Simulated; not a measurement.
Space group P6_3mc (No. 186). a = 4.156 Å, b = 4.156 Å, c = 6.695 Å, α = 90.00°, β = 90.00°, γ = 120.00°
```json
{"atom": "Li", "site": "2b", "symmetry": "3m.", "x": "0.6667", "y": "0.3333", "z": "0.8771"}
{"atom": "Br", "site": "2b", "symmetry": "3m.", "x": "0.6667", "y": "0.3333", "z": "0.4979"}
```

Equation of state of this LiBr structure (not necessarily the ground state), with shape and atoms relaxed at each volume where symmetry leaves them free. Computed with an electronic-structure code, DFT r2SCAN, scalar-relativistic, plane waves, PAW.

Plane waves to 500 eV, a k mesh through Γ of 6×6×4 on the computed 4-atom cell and Gaussian smearing (0.02 eV); no spin polarisation.

```json
{"V (Å³/atom)": "23.532", "E − E(largest V) (meV/atom)": "1.20", "P (GPa)": "1.48", "gap on mesh (eV)": "5.82"}
{"V (Å³/atom)": "24.283", "E − E(largest V) (meV/atom)": "-3.81", "P (GPa)": "0.68", "gap on mesh (eV)": "5.73"}
{"V (Å³/atom)": "25.034", "E − E(largest V) (meV/atom)": "-5.36", "P (GPa)": "0.00", "gap on mesh (eV)": "5.64"}
{"V (Å³/atom)": "25.785", "E − E(largest V) (meV/atom)": "-3.94", "P (GPa)": "-0.59", "gap on mesh (eV)": "5.56"}
{"V (Å³/atom)": "26.536", "E − E(largest V) (meV/atom)": "0.00", "P (GPa)": "-1.08", "gap on mesh (eV)": "5.48"}
```

Task: Fit a third-order Birch–Murnaghan equation to E(V).

Result: V0 = 25.03 Å³/atom, B0 = 21 GPa, B0' = 4.3.

This wurtzite form isn't the usual stable structure of the compound.

Cost: 5 runs of about 1.5 core-minutes in all, on Arm Neoverse V2 (shared hosts).